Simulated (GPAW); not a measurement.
The system is SiC.

```
Si C
1.0
     3.07569    0.00000    0.00000
    -1.53785    2.66363    0.00000
     0.00000    0.00000   10.07065
Si C
4 4
Direct
  0.00000 0.00000 0.18789
  0.00000 0.00000 0.68789
  0.33333 0.66667 0.43784
  0.66667 0.33333 0.93784
  0.00000 0.00000 0.00046
  0.00000 0.00000 0.50046
  0.33333 0.66667 0.24980
  0.66667 0.33333 0.74980
```

The cell is a database's computed one.

- Program: GPAW 26.7.0
- Task: relaxation of cell and atoms
- Functional: revPBE
- Dispersion: D3
- Potentials or basis: the program's PAW data sets (release 1.2.1) made for this functional
- Cutoff: 800 eV
- Basis: pw
- k mesh: 6 × 6 × 2
- Occupations: fermi-dirac, width 0.05 eV
- Spin: no spin polarisation

At the start: pressure 3.8 GPa; volume 10.31 Å³/atom.

Question: How do energy, volume and symmetry change on relaxing?

Answer: Over 3 steps the energy falls by 2.3 meV/atom and the volume is 10.48 Å³/atom (+1.6 %); space group P6_3mc (No. 186, to 0.05 Å).

Step by step:
```tsv
step	energy change (eV)	largest force (eV/Å)	pressure (GPa)	volume (Å³)
1	0.0000	0.0183	3.83	82.50
2	-0.0027	0.0095	3.52	82.61
3	-0.0186	0.0473	0.13	83.86
```

Final structure:
```yaml
crystal:
  lattice:
    - [3.09298, 0.00000, 0.00000]
    - [-1.54649, 2.67860, 0.00000]
    - [0.00000, 0.00000, 10.12219]
  atoms:
    - { symbol: Si, position: [0.00000, 0.00000, 0.18807] }
    - { symbol: Si, position: [0.00000, 0.00000, 0.68807] }
    - { symbol: Si, position: [0.33333, 0.66667, 0.43781] }
    - { symbol: Si, position: [0.66667, 0.33333, 0.93781] }
    - { symbol: C, position: [0.00000, 0.00000, 0.00026] }
    - { symbol: C, position: [0.00000, 0.00000, 0.50026] }
    - { symbol: C, position: [0.33333, 0.66667, 0.24986] }
    - { symbol: C, position: [0.66667, 0.33333, 0.74986] }
```

Caveat: the k mesh is coarse; the real-space grid changes only in steps as the cell moves.

Cost: the revPBE+D3 cell relaxation behind this (8 atoms in its input) took 55 s (wall time) on one thread of Intel Xeon 6975P-C (Granite Rapids). The host was shared with other jobs.
